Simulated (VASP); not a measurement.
Crystal: BeSe.

```
Se Be
1.0
     0.00000    2.53500    2.53500
     2.53500    0.00000    2.53500
     2.53500    2.53500    0.00000
Se Be
1 1
Direct
  0.75000 0.75000 0.75000
  0.00000 0.00000 0.00000
```

Base run:

- Program: VASP 6.6.1
- Functional: HSE06
- Potentials or basis: VASP PAW PBE potentials, release 64 (Se, Be)
- Cutoff: 520 eV
- k mesh: 6 × 6 × 6
- Occupations: gaussian, width 0.02 eV
- Spin: no spin polarisation

Its results: band gap on the k mesh 3.39 eV, indirect (least direct gap 5.82 eV); pressure 3.9 GPa.

**Question.** The run is repeated on the same cell with these changes: functional from HSE06 to r2SCAN-EpsX. What comes out?

**Answer.** Band gap on the k mesh 3.88 eV, indirect (least direct gap 6.43 eV); pressure 4.4 GPa.

Caveats: the PAW data sets were made with another functional, which shifts forces and pressure a little.

Wall times with 2 atoms in the input: HSE06 band structure, 2.1 min; r2SCAN-EpsX band structure, 2.3 min. They ran on 4 MPI ranks of Intel Xeon 6975P-C (Granite Rapids). This isn't a like-for-like benchmark. The hosts were shared with other jobs, which can slow a run.
